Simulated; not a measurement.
## Na7SbO6: a fit and a missing row

Na7SbO6, R3, a = 6.512 Å, c = 15.525 Å. The structure is a Materials Project entry; whether it is the stable form wasn't checked. The program: PBE, PAW, 420 eV, Γ-centred 6×6×6 mesh on 14 atoms, Gaussian smearing 0.02 eV; no spin polarisation. Shape and atoms are relaxed at each volume; pressure is positive in compression.

```tsv
V (Å³/atom)	P (GPa)
11.945	10.37
12.352	7.07
12.759	4.29
13.166	1.96
13.574	0.01
13.981	?
14.388	-2.87
14.931	-4.01
```

Task: Take V0 = 13.574 Å³/atom, count pressures from its P0 = 0.01 GPa, fit the third-order Birch–Murnaghan form to the other rows, and predict the missing pressure.

Result: With the Eulerian strain f = ½[(V0/V)^(2/3) − 1] and y = (P − P0)/[3f(1 + 2f)^(5/2)], the form is the line y = B0 + 1.5 B0 (B0′ − 4) f. Rows (f, y): 0.04448, 62.7; 0.03246, 62.0; 0.02107, 61.1; 0.01028, 60.1; -0.01904, 55.6; -0.03077, 51.0. Means f = 0.009747, y = 58.750; Σ(Δf)² = 0.004321, ΣΔfΔy = 0.6430; the slope is their ratio. y = 57.30 + 148.8 f GPa, so B0 = 57.3 GPa and B0′ = 4 + 2 × (148.8)/(3 × 57.30) = 5.73. At V = 13.981, f = -0.00975, y = 55.85 and P = -1.55 GPa. The run gave -1.59 GPa, so the fit is 0.04 GPa too high, within the rms miss on the fitted rows (0.10 GPa).

Cost: 8 runs of about 20 core-minutes in all, on Intel Xeon 6975P-C (Granite Rapids) (shared hosts).